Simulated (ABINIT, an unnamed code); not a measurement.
Given: the input of a run of ABINIT 10.8.3 (patched build) on SnSeS. Atoms were shifted at random by some hundredths of an Å from the given cell, which wasn't relaxed again for these runs. The cell comes from a database or a generator and needn't be the stable form of this composition.

Contents of run.abi:

```
pp_dirpath "./"
pseudos "Sn.upf, Se.upf, S.upf"

acell 3.76020271 3.76020271 6.36402501 Angstrom
rprim
     1.0000000000     0.0000000000     0.0000000000
    -0.5000000000     0.8660254038     0.0000000000
     0.0000000000     0.0000000000     1.0000000000
ntypat 3
znucl 50 34 16
natom 3
typat 1 2 3
xred
     0.3249220000     0.6488380000     0.0049950000
     0.0025770000     0.0064150000     0.7580380000
     0.6596950000     0.3278400000     0.2348170000
chkprim 0
chksymtnons 0
tolsym 1.0e-6

ecut 43.0

kptopt 1
ngkpt 8 8 4
nshiftk 1
shiftk 0.0 0.0 0.0

ixc -116133

nband 22
occopt 3
tsmear 0.00183747

nstep 100
tolvrs 1.0e-10

iomode 3
prtwf 0
prteig 0
prtebands 0
enunit 1
prtden 1
prtvha 1
prtvclmb 1
prtpot 1
prtelf 1
```

Potentials or basis: PseudoDojo NC SR PBEsol v0.4.1 standard.

Run with:

```console
$ abinit run.abi > log 2>&1
```

Task: Translate it to the unnamed code. Potentials or basis there: all-electron LAPW, scalar-relativistic.

Result: As run (cutoffs and basis follow the program's own potentials, and thresholds, step limits or extra output files can differ):

The input input.yaml:

```yaml
crystal:
  lattice:
    - [3.76020271, 0.0, 0.0]
    - [-1.880101355, 3.2564310702, 0.0]
    - [0.0, 0.0, 6.36402501]
  atoms:
    - { symbol: Sn, position: [0.324922, 0.648838, 0.004995] }
    - { symbol: Se, position: [0.002577, 0.006415, 0.758038] }
    - { symbol: S, position: [0.659695, 0.32784, 0.234817] }
kpoints:
  mp_grid: { grid: [8, 8, 4] }
scf:
  occupations: { method: fermi_dirac, width: 0.05 }
hamiltonian:
  xc: pbesol
  pseudopotentials: { kind: all_electron, lapw: { basis_error: 0.001 } }
output:
  forces: true
  stress: true
  eigenvalues: true
  populations: true
```

Potentials or basis: all-electron LAPW, scalar-relativistic.

Command:

```bash
$ dft run input.yaml --threads 2 --pin off --max-ram 8192MiB --backend cpu --events-out ev --progress --plain --runs-dir out
```

Both were run:

|  | ABINIT | unnamed code |
| --- | --- | --- |
| Pressure | -0.3 GPa | -0.6 GPa |
| Largest force | 0.502 eV/Å | 0.494 eV/Å |

Where the unnamed code's input types no cutoff or centring, it takes its own default and a Γ-centred mesh.

Pressure is positive in compression.

Wall times with 3 atoms in the input: PBEsol single point in the unnamed code, 82 s on 2 threads of Arm Neoverse V1. The hosts were shared with other jobs. The unnamed code was a development build.
